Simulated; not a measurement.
**NiTe (P6_3/mmc): one cell, many starting occupations (series 2)**

DFT+U has many self-consistent solutions. How far apart do the states of NiTe (P6_3/mmc) lie when only the starting occupations change? Cell and atoms stay fixed.

Program: an electronic-structure code. Level of theory: DFT PBE+U (U = 3 eV, J = 0.9 eV on Ni d), plane waves, PAW. These are calculated values, not measurements.

3 further runs of the same task are left out: 3 that didn't finish.

## 1. The structure to begin with

Symmetry: P6_3/mmc, No. 194, hexagonal system. The conventional cell has a = 3.957 Å, b = 3.957 Å, c = 5.354 Å, α = 90.00°, β = 90.00°, γ = 120.00°. Ni (site symmetry -3m) is surrounded by 6 Te at 2.65 Å and 2 Ni at 2.68 Å. Around Te (site symmetry -6m2) lie 6 Ni at 2.65 Å.

As a file:

```
CELL_PARAMETERS angstrom
3.95700 0.00000 0.00000
-1.97850 3.42686 5.35400
0.00000 0.00000 10.70800
ATOMIC_POSITIONS crystal
Ni 0.00000 0.00000 0.00000
Ni 0.00000 0.00000 0.25000
Te 0.33333 0.66667 0.79167
Te 0.66667 0.33333 0.20833
Ni 0.00000 0.00000 0.50000
Ni 0.00000 0.00000 0.75000
Te 0.33333 0.66667 0.29167
Te 0.66667 0.33333 0.70833
```

Magnetic order typed: antiferromagnetic, doubled cell 0 1/2 1/2.

The runs: random orbitals: drawn by pairs, first filling; from atoms, default search; random orbitals: single harmonics, first filling; random orbitals: drawn by pairs, first filling.

An earlier series on this cell reached its lowest free state from «natural orbitals of the symmetric run, filled by rank», perhaps among other starts (it ended without moments).

## 2. Random orbitals: drawn by pairs, first filling

Input file input.yaml:

```yaml
crystal:
  lattice:
    - [3.95699875, 0.0, 0.0]
    - [-1.97849938, 3.42686144, 5.35399979]
    - [0.0, 0.0, 10.70799958]
  atoms:
    - { symbol: Ni, position: [0.0, 0.0, 0.0], spin: 2.0 }
    - { symbol: Ni, position: [0.0, 0.0, 0.25], spin: 2.0 }
    - { symbol: Te, position: [0.3333333333, 0.6666666667, 0.7916666667] }
    - { symbol: Te, position: [0.6666666667, 0.3333333333, 0.2083333334] }
    - { symbol: Ni, position: [0.0, 0.0, 0.5], spin: -2.0 }
    - { symbol: Ni, position: [0.0, 0.0, 0.75], spin: -2.0 }
    - { symbol: Te, position: [0.3333333333, 0.6666666667, 0.2916666666] }
    - { symbol: Te, position: [0.6666666667, 0.3333333333, 0.7083333334] }
basis:
  ecutwfc: 420
  ecutrho_ratio: 4
kpoints:
  mp_grid: { grid: [6, 6, 6] }
hamiltonian:
  xc: pbe
  hubbard:
    sites:
      - { site: 0, l: d, u: 3.0, j: 0.9, starting_ns: [{ spin: up, occupation_matrix: s0up }, { spin: down, occupation_matrix: s0down }] }
      - { site: 1, l: d, u: 3.0, j: 0.9, starting_ns: [{ spin: up, occupation_matrix: s1up }, { spin: down, occupation_matrix: s1down }] }
      - { site: 4, l: d, u: 3.0, j: 0.9, starting_ns: [{ spin: up, occupation_matrix: s4up }, { spin: down, occupation_matrix: s4down }] }
      - { site: 5, l: d, u: 3.0, j: 0.9, starting_ns: [{ spin: up, occupation_matrix: s5up }, { spin: down, occupation_matrix: s5down }] }
    occupation_matrices:
      s0up:
        matrix:
          - [0.97, 0.0, 0.0, 0.0, 0.0]
          - [0.0, 0.97, 0.0, 0.0, 0.0]
          - [0.0, 0.0, 0.97, 0.0, 0.0]
          - [0.0, 0.0, 0.0, 0.97, 0.0]
          - [0.0, 0.0, 0.0, 0.0, 0.97]
      s0down:
        matrix:
          - [0.97, 0.0, 0.0, 0.0, 0.0]
          - [0.0, 0.97, 0.0, 0.0, 0.0]
          - [0.0, 0.0, 0.97, 0.0, 0.0]
          - [0.0, 0.0, 0.0, 0.02, 0.0]
          - [0.0, 0.0, 0.0, 0.0, 0.02]
      s1up:
        matrix:
          - [0.97, 0.0, 0.0, 0.0, 0.0]
          - [0.0, 0.97, 0.0, 0.0, 0.0]
          - [0.0, 0.0, 0.97, 0.0, 0.0]
          - [0.0, 0.0, 0.0, 0.97, 0.0]
          - [0.0, 0.0, 0.0, 0.0, 0.97]
      s1down:
        matrix:
          - [0.495, 0.475, 0.0, 0.0, 0.0]
          - [0.475, 0.495, 0.0, 0.0, 0.0]
          - [0.0, 0.0, 0.97, 0.0, 0.0]
          - [0.0, 0.0, 0.0, 0.97, 0.0]
          - [0.0, 0.0, 0.0, 0.0, 0.02]
      s4up:
        matrix:
          - [0.495, 0.0, 0.0, 0.0, -0.475]
          - [0.0, 0.02, 0.0, 0.0, 0.0]
          - [0.0, 0.0, 0.97, 0.0, 0.0]
          - [0.0, 0.0, 0.0, 0.97, 0.0]
          - [-0.475, 0.0, 0.0, 0.0, 0.495]
      s4down:
        matrix:
          - [0.97, 0.0, 0.0, 0.0, 0.0]
          - [0.0, 0.97, 0.0, 0.0, 0.0]
          - [0.0, 0.0, 0.97, 0.0, 0.0]
          - [0.0, 0.0, 0.0, 0.97, 0.0]
          - [0.0, 0.0, 0.0, 0.0, 0.97]
      s5up:
        matrix:
          - [0.02, 0.0, 0.0, 0.0, 0.0]
          - [0.0, 0.97, 0.0, 0.0, 0.0]
          - [0.0, 0.0, 0.97, 0.0, 0.0]
          - [0.0, 0.0, 0.0, 0.02, 0.0]
          - [0.0, 0.0, 0.0, 0.0, 0.97]
      s5down:
        matrix:
          - [0.97, 0.0, 0.0, 0.0, 0.0]
          - [0.0, 0.97, 0.0, 0.0, 0.0]
          - [0.0, 0.0, 0.97, 0.0, 0.0]
          - [0.0, 0.0, 0.0, 0.97, 0.0]
          - [0.0, 0.0, 0.0, 0.0, 0.97]
    ns_hold: { iters: 5 }
scf:
  occupations: { method: gaussian, width: 0.05 }
  lower_state_search: "off"
  max_iter: 150
output:
  forces: true
  stress: true
  eigenvalues: true
  populations: true
  hubbard:
    sites:
      - { site: 0, l: d }
      - { site: 1, l: d }
      - { site: 4, l: d }
      - { site: 5, l: d }
magnetization:
  spin_polarized: true
```

The typed matrices put 0.97 on the chosen orbitals and 0.02 on the others, and are held for 5 cycles.

On the command line:

```sh
dft run input.yaml --threads 4 --pin off --max-ram 6144MiB --backend cpu --events-out ev --progress --plain --runs-dir out
```

What it wrote, cut to the lines that bear on the results:

```text
Warning: crystal.symmetry: narrowed to the stabiliser of the occupation matrices — unitary ops 4 → 1, anti-unitary 4 → 0; lowered by the specified shells (site 0, l: d), (site 1, l: d), (site 4, l: d), (site 5, l: d); largest admitted image defect 4.4e-16, smallest excluded 9.5e-1 — at a [...]
Warning: RAYON_NUM_THREADS=4 ignored (pool sized by the plan → 4); use --threads N
Ni: projections on atomic orbitals take those of the free atom [Ne] 3s2 3p6 3d8 4s2, of charge +0.00 (hamiltonian.pseudopotentials.projection_atoms); the dataset's partial waves leave at most 1.6e-6 of an orbital's norm unspanned inside its sphere
Te: projections on atomic orbitals take those of the free atom [Kr] 4d10 5s2 5p4, of charge +0.00 (hamiltonian.pseudopotentials.projection_atoms); the dataset's partial waves leave at most 7.8e-6 of an orbital's norm unspanned inside its sphere
[...]
Pseudopotentials: kind: paw
Pseudopotential: Ni, paw, valence charge 18, recommended cutoff 420 eV (normal), Ni.paw
Pseudopotential: Te, paw, valence charge 16, recommended cutoff 420 eV (normal), Te.paw
Functional definition: PBE
[...]
Crystal: 8 atoms, lattice volume = 145.201 Å³
Basis set: ecut = 420 eV, 2845 PW (Γ), exchange–correlation on 54×90×144 points (8 copies of the dense FFT grid, shifted against one another)
Bands: 87, of which v1, the nominal top of the filled ones, is band 68 counted from 1 (67 counted from 0)
Symmetry: 1 space group operations
k-points: 112 of 216 (time reversal used)
[...]
Starting moments: Σ|m| = 8 μB on 4 of 8 sites
[...]
SCF iter   1: F=—  HF=-51275.955836 eV  |F-HF|=—  |Δ(HF+E_count)|=         —  Δρ=1.51e-1 (↑1.48e-1 ↓1.51e-1)  dr2=4.60e1  dr2_m=1.81e1  M=-0.043 μB ∫|m|=1.752 μB  β_m=0.30  ethr=3.10e-3  ⟨swp⟩=5.2  Hψ=66284  notcnv=0  defer=802
[...]
WARN: the starting moments were not kept: the SCF closed with an absolute magnetisation of 6.0e-5 μB, where they sum to 8 μB in size (4 sites). That is at most 0.1 of that sum. Measured as dr2_m measures the in/out step, that magnetisation stands 2.6e-9 eV from none, at or under the [...]
WARN: hamiltonian.hubbard: on 4 of 8 specified blocks the occupation matrix of this SCF's result fails the test of the specified filling. At site 0 ↓ (sites count from 0 in the list of atoms of the cell that this SCF solves) the least filled combination of the orbitals specified full has [...]
  specified occupation → Ni0 d_3D dn: matrix, ‖Δ‖_F = 1.2610, Tr Δ = -1.5592, displaced = 0.9942, d_λ = 1.1437; orbital distance = 1.4937
  Ni1 d_3D: site group D3d (-3m); on the run's cell C2h (2/m)
  Ni1 d_3D up     Tr n = 4.5092  λ = 0.828 0.829 0.930 0.961 0.961  [2× yz 0.28 Eg(1.00)/Ag(0.50) | z2 1.00 A1g(1.00)/Ag(1.00) | 2× x2-y2 0.28 Eg(1.00)/Ag(0.50)]
  Ni1 d_3D dn     Tr n = 4.5092  λ = 0.828 0.829 0.930 0.961 0.961  [2× yz 0.28 Eg(1.00)/Ag(0.50) | z2 1.00 A1g(1.00)/Ag(1.00) | 2× x2-y2 0.28 Eg(1.00)/Ag(0.50)]
  specified occupation → Ni1 d_3D up: matrix, ‖Δ‖_F = 0.2048, Tr Δ = +0.3408, displaced = 0.1704, d_λ = 0.2048; orbital distance = 0.0000
  specified occupation → Ni1 d_3D dn: matrix, ‖Δ‖_F = 1.2652, Tr Δ = -1.5592, displaced = 0.9938, d_λ = 1.1437; orbital distance = 1.5979
  Ni4 d_3D: site group D3d (-3m); on the run's cell C2h (2/m)
  Ni4 d_3D up     Tr n = 4.5092  λ = 0.828 0.829 0.930 0.961 0.961  [2× yz 0.28 Eg(1.00)/Ag(0.50) | z2 1.00 A1g(1.00)/Ag(1.00) | 2× x2-y2 0.28 Eg(1.00)/Ag(0.50)]
  Ni4 d_3D dn     Tr n = 4.5092  λ = 0.828 0.829 0.930 0.961 0.961  [2× yz 0.28 Eg(1.00)/Ag(0.50) | z2 1.00 A1g(1.00)/Ag(1.00) | 2× x2-y2 0.28 Eg(1.00)/Ag(0.50)]
  specified occupation → Ni4 d_3D up: matrix, ‖Δ‖_F = 1.2599, Tr Δ = -1.5592, displaced = 0.9864, d_λ = 1.1437; orbital distance = 1.5641
  specified occupation → Ni4 d_3D dn: matrix, ‖Δ‖_F = 0.2048, Tr Δ = +0.3408, displaced = 0.1704, d_λ = 0.2048; orbital distance = 0.0000
  Ni5 d_3D: site group D3d (-3m); on the run's cell C2h (2/m)
  Ni5 d_3D up     Tr n = 4.5092  λ = 0.828 0.829 0.930 0.961 0.961  [2× yz 0.28 Eg(1.00)/Ag(0.50) | z2 1.00 A1g(1.00)/Ag(1.00) | 2× x2-y2 0.28 Eg(1.00)/Ag(0.50)]
  Ni5 d_3D dn     Tr n = 4.5092  λ = 0.828 0.829 0.930 0.961 0.961  [2× yz 0.28 Eg(1.00)/Ag(0.50) | z2 1.00 A1g(1.00)/Ag(1.00) | 2× x2-y2 0.28 Eg(1.00)/Ag(0.50)]
  specified occupation → Ni5 d_3D up: matrix, ‖Δ‖_F = 1.2824, Tr Δ = -1.5592, displaced = 1.0183, d_λ = 1.1437; orbital distance = 1.7675
  specified occupation → Ni5 d_3D dn: matrix, ‖Δ‖_F = 0.2048, Tr Δ = +0.3408, displaced = 0.1704, d_λ = 0.2048; orbital distance = 0.0000
  Tr n, λ and their labels are of the run-group-symmetrised matrices; stabiliser: 32 of 32 elements of G0×{1,Θ} (closed), max defect 2.3e-5 at τ = 3.0e-3
```

Run time: 5.1 min. Hardware: 4 threads of Arm Neoverse V1, shared host; peak memory 2.4 GiB.

It ends with no gap, pressure 2.3 GPa, no moment over 0.05 μB in any sphere, largest force component 0.01 eV/Å, 1 symmetry operation imposed. The program reports that the typed filling wasn't kept.

How the shells are filled (orbitals counted by the eigenvalues of the occupation matrices):

```
         shell  channel  electrons  over 0.8  0.2 to 0.8  under 0.2
Ni 3d (atom 1)       up       4.51         5           0          0
Ni 3d (atom 1)     down       4.51         5           0          0
```

## 3. From atoms, default search

Input file input.yaml:

```yaml
crystal:
  lattice:
    - [3.95699875, 0.0, 0.0]
    - [-1.97849938, 3.42686144, 5.35399979]
    - [0.0, 0.0, 10.70799958]
  atoms:
    - { symbol: Ni, position: [0.0, 0.0, 0.0], spin: 2.0 }
    - { symbol: Ni, position: [0.0, 0.0, 0.25], spin: 2.0 }
    - { symbol: Te, position: [0.3333333333, 0.6666666667, 0.7916666667] }
    - { symbol: Te, position: [0.6666666667, 0.3333333333, 0.2083333334] }
    - { symbol: Ni, position: [0.0, 0.0, 0.5], spin: -2.0 }
    - { symbol: Ni, position: [0.0, 0.0, 0.75], spin: -2.0 }
    - { symbol: Te, position: [0.3333333333, 0.6666666667, 0.2916666666] }
    - { symbol: Te, position: [0.6666666667, 0.3333333333, 0.7083333334] }
basis:
  ecutwfc: 420
  ecutrho_ratio: 4
kpoints:
  mp_grid: { grid: [6, 6, 6] }
hamiltonian:
  xc: pbe
  hubbard:
    sites:
      - { site: 0, l: d, u: 3.0, j: 0.9 }
      - { site: 1, l: d, u: 3.0, j: 0.9 }
      - { site: 4, l: d, u: 3.0, j: 0.9 }
      - { site: 5, l: d, u: 3.0, j: 0.9 }
scf:
  occupations: { method: gaussian, width: 0.05 }
output:
  forces: true
  stress: true
  eigenvalues: true
  populations: true
  hubbard:
    sites:
      - { site: 0, l: d }
      - { site: 1, l: d }
      - { site: 4, l: d }
      - { site: 5, l: d }
  write_density: true
  write_potential: true
  elf: true
  volumetric_format: npy
magnetization:
  spin_polarized: true
```

On the command line:

```sh
dft run input.yaml --threads 4 --pin off --max-ram 6144MiB --backend cpu --events-out ev --progress --plain --runs-dir out
```

What it wrote, cut to the lines that bear on the results:

```text
Warning: RAYON_NUM_THREADS=4 ignored (pool sized by the plan → 4); use --threads N
Ni: projections on atomic orbitals take those of the free atom [Ne] 3s2 3p6 3d8 4s2, of charge +0.00 (hamiltonian.pseudopotentials.projection_atoms); the dataset's partial waves leave at most 1.6e-6 of an orbital's norm unspanned inside its sphere
Te: projections on atomic orbitals take those of the free atom [Kr] 4d10 5s2 5p4, of charge +0.00 (hamiltonian.pseudopotentials.projection_atoms); the dataset's partial waves leave at most 7.8e-6 of an orbital's norm unspanned inside its sphere
[...]
[... 4 set-up lines as earlier in the session ...]
[...]
Crystal: 8 atoms, lattice volume = 145.201 Å³
Basis set: ecut = 420 eV, 2845 PW (Γ), exchange–correlation on 54×90×144 points (8 copies of the dense FFT grid, shifted against one another)
[...]
WARN: the starting moments were not kept: the SCF closed with an absolute magnetisation of 3.0e-5 μB, where they sum to 8 μB in size (4 sites). That is at most 0.1 of that sum. Measured as dr2_m measures the in/out step, that magnetisation stands 3.9e-10 eV from none, at or under the [...]
  Ni1 d_3D up     Tr n = 4.5092  λ = 0.828 0.829 0.930 0.961 0.961  [2× yz 0.28 Eg(1.00)/Ag(0.50) | z2 1.00 A1g(1.00)/Ag(1.00) | 2× x2-y2 0.28 Eg(1.00)/Ag(0.50)]
  Ni1 d_3D dn     Tr n = 4.5092  λ = 0.828 0.829 0.930 0.961 0.961  [2× yz 0.28 Eg(1.00)/Ag(0.50) | z2 1.00 A1g(1.00)/Ag(1.00) | 2× x2-y2 0.28 Eg(1.00)/Ag(0.50)]
  Ni4 d_3D: site group D3d (-3m); on the run's cell C2h (2/m)
  Ni4 d_3D up     Tr n = 4.5092  λ = 0.828 0.829 0.930 0.961 0.961  [2× yz 0.28 Eg(1.00)/Ag(0.50) | z2 1.00 A1g(1.00)/Ag(1.00) | 2× x2-y2 0.28 Eg(1.00)/Ag(0.50)]
  Ni4 d_3D dn     Tr n = 4.5092  λ = 0.828 0.829 0.930 0.961 0.961  [2× yz 0.28 Eg(1.00)/Ag(0.50) | z2 1.00 A1g(1.00)/Ag(1.00) | 2× x2-y2 0.28 Eg(1.00)/Ag(0.50)]
  Ni5 d_3D: site group D3d (-3m); on the run's cell C2h (2/m)
  Ni5 d_3D up     Tr n = 4.5092  λ = 0.828 0.829 0.930 0.961 0.961  [2× yz 0.28 Eg(1.00)/Ag(0.50) | z2 1.00 A1g(1.00)/Ag(1.00) | 2× x2-y2 0.28 Eg(1.00)/Ag(0.50)]
  Ni5 d_3D dn     Tr n = 4.5092  λ = 0.828 0.829 0.930 0.961 0.961  [2× yz 0.28 Eg(1.00)/Ag(0.50) | z2 1.00 A1g(1.00)/Ag(1.00) | 2× x2-y2 0.28 Eg(1.00)/Ag(0.50)]
  Tr n, λ and their labels are of the run-group-symmetrised matrices; stabiliser: 32 of 32 elements of G0×{1,Θ} (closed), max defect 8.7e-6 at τ = 2.3e-4
```

It took 50 s on 4 threads of Arm Neoverse V1, shared host; peak memory 1.2 GiB.

It ends with no gap, pressure 2.3 GPa, no moment over 0.05 μB in any sphere, largest force component 0.01 eV/Å, 4 symmetry operations imposed.

How the shells are filled (orbitals counted by the eigenvalues of the occupation matrices):

```
         shell  channel  electrons  over 0.8  0.2 to 0.8  under 0.2
Ni 3d (atom 1)       up       4.51         5           0          0
Ni 3d (atom 1)     down       4.51         5           0          0
```

Density in a lattice plane of the grid's cell (edges 3.96 and 10.71 Å, at 0.000 of the third edge), which holds Ni.

Ten even steps from '0' (0.14 e/Å³) to '9' (60.97 e/Å³):
```
10000000
00000000
00000000
10000000
91000001
10000000
00000000
00000000
10000000
91000001
10000000
00000000
00000000
10000000
91000001
10000000
00000000
00000000
10000000
91000001
```
Columns run along the first of these edges and rows up along the second, over one cell in 8 and 20 even steps from the bottom left corner. Atoms in the plane (fractional): Ni at (0.00, 1.00), Ni at (0.00, 0.25), Ni at (0.00, 0.50), Ni at (0.00, 0.75).

ELF in the same plane.

Values, 12 rows by 6 columns:
```
0.19 0.18 0.46 0.48 0.46 0.18
0.18 0.17 0.46 0.49 0.46 0.17
0.70 0.28 0.22 0.22 0.22 0.28
0.18 0.17 0.46 0.49 0.46 0.17
0.19 0.18 0.46 0.48 0.46 0.18
0.73 0.28 0.22 0.21 0.22 0.28
0.19 0.18 0.46 0.48 0.46 0.18
0.18 0.17 0.46 0.49 0.46 0.17
0.70 0.28 0.22 0.22 0.22 0.28
0.18 0.17 0.46 0.49 0.46 0.17
0.19 0.18 0.46 0.48 0.46 0.18
0.73 0.28 0.22 0.21 0.22 0.28
```
Columns run along the first of these edges and rows up along the second, over one cell in 6 and 12 even steps from the bottom left corner. Atoms in the plane (fractional): Ni at (0.00, 1.00), Ni at (0.00, 0.25), Ni at (0.00, 0.50), Ni at (0.00, 0.75).

Both are smooth fields of the valence electrons: close to the nuclei they are not physical.

Outside the cores ELF peaks at 0.57 beside Te, off the lines to its neighbours, 1.2 Å from Te; 0.57 on the Te–Ni line, 1.2 Å from Te.

ELF in the plane through atom 1 (Ni) and two of its nearest Te neighbours, 7.2 Å on a side, that atom in the middle and its first bond to the right.

Values, 10 rows by 13 columns:
```
0.49 0.47 0.53 0.36 0.22 0.50 0.50 0.49 0.49 0.24 0.17 0.18 0.22
0.54 0.50 0.49 0.25 0.30 0.48 0.04 0.02 0.49 0.29 0.29 0.62 0.25
0.20 0.28 0.17 0.09 0.24 0.51 0.35 0.34 0.51 0.28 0.21 0.26 0.18
0.34 0.51 0.48 0.38 0.20 0.26 0.33 0.39 0.24 0.36 0.54 0.53 0.37
0.50 0.17 0.10 0.49 0.33 0.24 0.43 0.25 0.34 0.49 0.11 0.17 0.49
0.49 0.17 0.11 0.49 0.34 0.25 0.43 0.24 0.33 0.49 0.10 0.17 0.50
0.37 0.53 0.54 0.36 0.24 0.39 0.33 0.26 0.20 0.38 0.48 0.51 0.34
0.18 0.26 0.21 0.28 0.51 0.34 0.35 0.51 0.24 0.09 0.17 0.28 0.20
0.25 0.62 0.29 0.29 0.49 0.02 0.04 0.48 0.30 0.25 0.49 0.50 0.54
0.22 0.18 0.17 0.24 0.49 0.49 0.50 0.50 0.22 0.36 0.53 0.47 0.49
```
Atoms in the plane (Å from the middle): Te (-0.3, -2.6), Te (-2.6, 0.0), Ni (-3.0, -2.6), Te (2.6, 0.0), Te (0.3, 2.6), Ni (0.0, 0.0), Ni (3.0, 2.6).

[end of part 1 of 2]
